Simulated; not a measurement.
# Stability checks on a candidate for CdTe

It was relaxed at this level from a cell as deposited in COD.

The calculation used an electronic-structure code, DFT PBE, scalar-relativistic, plane waves, PAW. Cutoff 420 eV, Γ-centred 10×10×10 mesh (2-atom cell), Gaussian smearing of 0.02 eV, no spin polarisation.

```
Cd Te
1.0
     0.00000    3.30917    3.30917
     3.30917    0.00000    3.30917
     3.30917    3.30917    0.00000
Cd Te
1 1
Cartesian
  0.0000 0.0000 0.0000
  1.6546 1.6546 1.6546
```

Formation energies are uncorrected and refer to the elements' standard structures at the same level.

Task: These tests were run: energy against the elements; random kick, then relaxation without symmetry; phonons at Γ. What do they show?

Result:

| test | result |
| --- | --- |
| energy against the elements | −0.464 eV/atom |
| random kick, then relaxation without symmetry | returns |
| phonons at Γ | lowest optical mode 130 cm⁻¹ |

It fails none of these tests. Competing phases weren't compared here. Phonons away from Γ weren't computed.

These runs have no spin–orbit coupling, which can matter for Te. The reference form of Te is held partly by dispersion forces, which this level lacks. The kick test ran on a coarse mesh. The run for the phonons used a 10×10×10 k mesh.

Wall-clock times, where recorded: PBE single point (2 atoms), 5.7 s; PBE cell relaxation (2 runs, 2 atoms), 28 to 91 s each; PBE phonon run, 7.2 min. They ran on one thread of Intel Xeon at 2.5 GHz (Skylake/Cascade Lake). Each time covers all that its run computed. The hosts were shared with other jobs. The program was a development build.
